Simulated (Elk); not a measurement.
Eigenvalues along a path: Pt$_{2}$W

```
cell (Å)
  -1.3864 1.9822 4.1533
  1.3864 -1.9822 4.1533
  1.3864 1.9822 -4.1533
atom  nuclear charge  fractional position
  1  78.00  0.6632 0.6632 0.0000
  2  78.00  0.3368 0.3368 0.0000
  3  74.00  0.0000 0.0000 0.0000
```

The cell is Materials Project entry mp-1018129, used as a structure alone.

All numbers are PBE results (scalar-relativistic) from Elk 11.2.3 (with local patches), with a Γ-centred 14×14×14 k mesh, Fermi–Dirac smearing of 0.054 eV, R·Kmax = 7.5, lmax = 8, sphere radii Pt 2.43, W 2.43 bohr, no spin polarisation. Methods: all-electron APW+lo with Dirac cores.

Spin–orbit coupling is left out of the bands (the Dirac cores keep it), which matters for the heavy atoms. Elk's basis wasn't converged run by run.

Path points, in fractions of the reciprocal vectors: Γ (0.000, 0.000, 0.000), X (0.500, 0.500, -0.500), F2 (0.278, 0.722, -0.278), Σ0 (-0.278, 0.278, 0.278), Y0 (0.307, -0.307, 0.307), U0 (0.693, 0.307, -0.307). The distance column jumps between branches of the path. Levels in eV from the Fermi level; bands 32 to 49, counted from the lowest band of the run. The gap is zero.

```
# k(1/Å) point b32 b33 b34 b35 b36 b37 b38 b39 b40 b41 b42 b43 b44 b45 b46 b47 b48 b49
0.000 Γ -10.55 -6.31 -5.74 -5.22 -4.93 -4.33 -4.18 -3.81 -3.14 -2.52 -2.21 -2.13 -1.31 -0.81 1.48 2.57 3.93 6.10
0.126 - -10.46 -6.43 -5.68 -5.48 -4.76 -4.59 -3.95 -3.78 -3.15 -2.63 -2.09 -2.04 -1.36 -0.82 1.52 2.60 3.97 6.12
0.252 - -10.19 -6.66 -5.96 -5.61 -4.86 -4.59 -3.80 -3.71 -3.08 -2.81 -1.94 -1.70 -1.51 -0.86 1.63 2.66 3.85 6.40
0.378 - -9.78 -6.92 -6.37 -5.86 -5.07 -4.44 -3.80 -3.58 -2.95 -2.86 -1.85 -1.70 -1.11 -0.92 1.83 2.77 3.35 5.35
0.504 - -9.23 -7.16 -6.69 -6.35 -5.21 -4.28 -3.90 -3.44 -3.05 -2.52 -1.95 -1.83 -0.97 -0.32 2.07 2.66 2.84 4.07
0.630 - -8.58 -7.39 -7.11 -6.73 -5.29 -4.15 -3.99 -3.29 -3.10 -2.19 -2.15 -1.83 -1.00 0.62 2.06 2.29 2.85 2.89
0.756 X -7.97 -7.79 -7.37 -6.81 -5.31 -4.09 -4.03 -3.22 -3.10 -2.24 -2.04 -1.84 -1.01 1.51 1.82 1.87 2.38 2.91
0.882 - -7.91 -7.72 -7.32 -6.75 -5.36 -4.26 -4.08 -3.21 -3.00 -2.25 -1.85 -1.85 -1.02 1.05 1.81 1.86 2.26 3.49
1.008 - -7.73 -7.54 -7.16 -6.57 -5.49 -4.67 -4.02 -3.36 -2.61 -2.31 -1.85 -1.40 -1.06 0.37 1.77 1.82 1.95 4.54
1.134 - -7.49 -7.31 -6.96 -6.26 -5.69 -5.09 -3.85 -3.39 -2.49 -2.21 -1.85 -1.13 -0.82 -0.10 1.58 1.71 1.76 5.72
1.260 - -7.26 -7.14 -6.71 -5.91 -5.84 -5.49 -3.51 -3.20 -2.84 -1.87 -1.84 -1.29 -0.29 -0.15 1.24 1.60 1.69 6.48
1.386 - -7.10 -7.06 -6.44 -6.13 -5.83 -5.38 -3.29 -2.94 -2.78 -1.81 -1.62 -1.48 -0.24 0.55 1.01 1.50 1.67 5.62
1.511 - -7.06 -7.02 -6.31 -6.16 -6.11 -4.99 -3.74 -2.32 -2.19 -1.80 -1.51 -1.48 -0.04 0.89 1.05 1.50 1.74 5.08
1.637 - -7.09 -6.97 -6.43 -6.30 -5.92 -4.73 -4.12 -2.21 -1.91 -1.56 -1.49 -0.72 0.24 0.86 1.12 1.68 1.89 5.09
1.763 F2 -7.09 -6.92 -6.49 -6.41 -5.84 -4.60 -4.42 -2.37 -2.01 -1.62 -1.11 0.28 0.57 1.00 1.09 1.69 2.11 5.54
2.561 Σ0 -7.09 -6.92 -6.49 -6.41 -5.84 -4.60 -4.42 -2.37 -2.01 -1.62 -1.11 0.28 0.57 1.00 1.09 1.69 2.11 5.54
2.693 - -7.03 -6.82 -6.45 -6.41 -6.06 -4.61 -4.44 -2.54 -2.16 -1.85 -1.01 0.44 0.76 0.94 1.99 2.13 2.35 6.04
2.826 - -6.91 -6.67 -6.58 -6.33 -6.32 -4.71 -4.23 -2.69 -2.37 -2.15 -1.26 0.20 0.23 1.30 2.29 2.47 3.60 6.35
2.958 - -7.30 -6.68 -6.47 -6.11 -6.11 -4.68 -4.03 -2.96 -2.55 -2.44 -1.74 -0.29 -0.07 1.63 2.05 2.41 5.04 6.82
3.091 - -8.04 -6.41 -6.23 -5.82 -5.81 -4.56 -3.95 -3.49 -2.72 -2.60 -2.32 -0.75 -0.18 1.35 1.91 2.12 6.07 7.27
3.223 - -8.77 -6.08 -5.99 -5.47 -5.42 -4.38 -4.16 -4.10 -2.94 -2.78 -2.59 -1.21 -0.09 0.59 1.63 2.14 6.00 7.63
3.356 - -9.42 -5.81 -5.74 -5.09 -5.01 -4.80 -4.50 -4.16 -3.07 -3.00 -2.52 -1.68 0.01 0.20 0.98 2.32 5.53 7.15
3.489 - -9.95 -5.84 -5.47 -5.19 -4.95 -4.72 -4.63 -3.98 -3.08 -3.02 -2.41 -2.10 -0.39 0.25 0.62 2.45 4.96 6.67
3.621 - -10.33 -6.09 -5.53 -5.24 -5.04 -4.41 -4.41 -3.86 -3.12 -2.71 -2.37 -2.29 -0.65 -0.50 1.08 2.54 4.39 6.32
3.754 - -10.52 -6.28 -5.71 -5.22 -4.95 -4.33 -4.21 -3.81 -3.14 -2.50 -2.25 -2.22 -1.17 -0.79 1.43 2.57 3.99 6.13
3.820 Γ -10.55 -6.31 -5.74 -5.22 -4.93 -4.33 -4.18 -3.81 -3.14 -2.52 -2.21 -2.13 -1.31 -0.81 1.48 2.57 3.93 6.10
3.885 - -10.52 -6.31 -5.75 -5.22 -4.94 -4.32 -4.19 -3.80 -3.12 -2.53 -2.23 -2.14 -1.32 -0.83 1.51 2.58 3.97 6.12
4.015 - -10.33 -6.36 -5.86 -5.19 -4.95 -4.28 -4.23 -3.73 -2.95 -2.61 -2.36 -2.21 -1.31 -0.98 1.71 2.64 4.31 6.27
4.144 - -9.97 -6.50 -6.11 -5.10 -4.87 -4.46 -4.07 -3.61 -2.73 -2.70 -2.60 -2.29 -1.31 -1.25 2.02 2.68 4.66 5.59
4.274 - -9.45 -6.72 -6.44 -4.91 -4.83 -4.54 -3.86 -3.52 -2.88 -2.77 -2.45 -2.31 -1.61 -1.26 2.32 2.67 4.02 4.17
4.404 - -8.82 -6.99 -6.78 -5.09 -4.67 -4.34 -3.62 -3.54 -3.15 -2.60 -2.23 -2.23 -1.98 -1.19 2.54 2.58 2.90 2.90
4.533 - -8.16 -7.27 -7.07 -5.42 -4.43 -4.10 -3.64 -3.37 -3.36 -2.30 -2.30 -2.10 -2.08 -1.12 1.90 1.93 2.41 2.64
4.663 - -7.68 -7.52 -7.21 -5.75 -4.24 -3.82 -3.71 -3.51 -3.15 -2.66 -2.01 -1.96 -1.88 -1.09 1.15 1.39 2.20 2.64
4.793 Y0 -7.72 -7.65 -7.08 -6.06 -4.13 -3.72 -3.56 -3.50 -3.05 -3.01 -1.88 -1.69 -1.69 -1.12 0.79 1.28 2.05 2.57
5.631 U0 -7.72 -7.65 -7.08 -6.06 -4.13 -3.72 -3.56 -3.50 -3.05 -3.01 -1.88 -1.69 -1.69 -1.12 0.79 1.28 2.05 2.57
5.692 - -7.79 -7.70 -7.04 -6.20 -4.10 -3.70 -3.63 -3.57 -3.08 -2.87 -1.76 -1.61 -1.60 -1.17 0.77 1.33 2.03 2.53
5.815 - -7.89 -7.77 -7.08 -6.43 -4.16 -4.09 -3.62 -3.52 -3.29 -2.38 -1.59 -1.41 -1.30 -1.27 0.95 1.52 2.13 2.45
5.937 - -7.94 -7.80 -7.19 -6.62 -4.68 -4.10 -3.58 -3.48 -3.44 -2.15 -1.76 -1.50 -1.23 -0.37 1.28 1.72 2.37 2.40
6.059 - -7.97 -7.80 -7.29 -6.74 -5.07 -4.11 -3.84 -3.32 -3.29 -2.07 -2.00 -1.69 -1.09 0.63 1.64 1.86 2.39 2.69
6.182 - -7.97 -7.79 -7.36 -6.80 -5.28 -4.10 -4.00 -3.24 -3.13 -2.20 -2.04 -1.82 -1.02 1.37 1.84 1.85 2.38 2.88
6.243 X -7.97 -7.79 -7.37 -6.81 -5.31 -4.09 -4.03 -3.22 -3.10 -2.24 -2.04 -1.84 -1.01 1.51 1.82 1.87 2.38 2.91
```

Run time: the Elk run behind this (3 atoms in its input) took 7.6 min (wall time) on one thread of Arm Neoverse V1. Launch command: `OMP_NUM_THREADS=1 elk`. The host was shared, so the time is rough.
